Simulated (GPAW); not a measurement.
Pd:

```
CELL_PARAMETERS angstrom
2.78367 0.00000 0.00000
-1.39183 2.41072 0.00000
0.00000 0.00000 4.62889
ATOMIC_POSITIONS crystal
Pd 0.33333 0.66667 0.25000
Pd 0.66667 0.33333 0.75000
```

This isn't the form of Pd at room conditions, which is fcc.

* Program: GPAW 26.7.0
* Task: relaxation of cell and atoms
* Functional: PBEsol
* Dispersion: D4
* Potentials or basis: PAW data sets generated in the run's folder for this functional
* Cutoff: 600 eV
* Basis: pw
* k mesh: 8 × 8 × 4
* Occupations: fermi-dirac, width 0.05 eV
* Spin: no spin polarisation

At the start: pressure -12.5 GPa; volume 15.53 Å³/atom.

Question: Where does the relaxation end?

Answer: Over 4 steps the energy falls by 46.5 meV/atom and the volume is 14.46 Å³/atom (-6.9 %); space group P6_3/mmc (No. 194, to 0.05 Å).

The path:
```csv
step,energy change (eV),largest force (eV/Å),pressure (GPa),volume (Å³)
1,0.0000,0.0000,-12.48,31.06
2,-0.0533,0.0000,-8.58,30.27
3,-0.0922,0.0000,1.43,28.72
4,-0.0929,0.0000,-0.11,28.92
```

Final structure:
```
Pd
1.0
     2.71704    0.00000    0.00000
    -1.35852    2.35303    0.00000
     0.00000    0.00000    4.52424
Pd
2
Direct
  0.33333 0.66667 0.25000
  0.66667 0.33333 0.75000
```

Caveat: the real-space grid changes only in steps as the cell moves; pairwise dispersion overbinds metals, which lowers pressure and volume.

The PBEsol+D4 cell relaxation behind this (2 atoms in its input) took 73 s on one thread of Arm Neoverse V1. The host was shared with other jobs, which can slow a run.
